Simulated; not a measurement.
**MnBr2: the effect of functional**

The system is MnBr2.

```
Br Mn
1.0
     3.82000    0.00000    0.00000
    -1.91000    3.30822    0.00000
     0.00000    0.00000    6.19000
Br Mn
2 1
Direct
  0.66667 0.33333 0.75000
  0.33333 0.66667 0.25000
  0.00000 0.00000 0.00000
```

Alike in all runs:

| Item | Value |
| --- | --- |
| Program | unnamed code |
| Task | band structure |
| Potentials or basis | all-electron LAPW, scalar-relativistic |
| Cutoff | 216 eV (chosen from the basis error) |
| Basis error allowed | 0.002 eV/atom |
| k mesh | 8 × 8 × 5 |
| Occupations | fermi-dirac, width 0.05 eV |
| Spin | collinear spin, ferromagnetic start |
| Starting moments | [0.0, 0.0, 4.0] μB |

One run gave: gap on the mesh 1.36 eV; pressure -1.4 GPa; largest force 0.40 eV/Å. Which functional did it use?
A. r2SCAN
B. LDA
C. PBEsol

C.

| functional | gap on the mesh (eV) | pressure (GPa) | largest force (eV/Å) |
| --- | --- | --- | --- |
| PBEsol | 1.36 | -1.4 | 0.40 |
| LDA | 1.10 | -3.5 | 0.55 |
| r2SCAN | 2.53 | 0.6 | 0.24 |

Caveats: the cell's inner coordinates are idealised or old, which leaves forces on the atoms; this functional lacks dispersion, which binds the layers, so the pressure and a relaxed spacing across them are unreliable (some runs).

Wall time of the runs with 3 atoms in the input: LDA band structure, 16 s; PBEsol band structure, 18 s; r2SCAN band structure, 22 s. They ran on 4 threads of Arm Neoverse V2. This isn't a like-for-like benchmark. The hosts were shared, so the times are rough. The program was a development build.
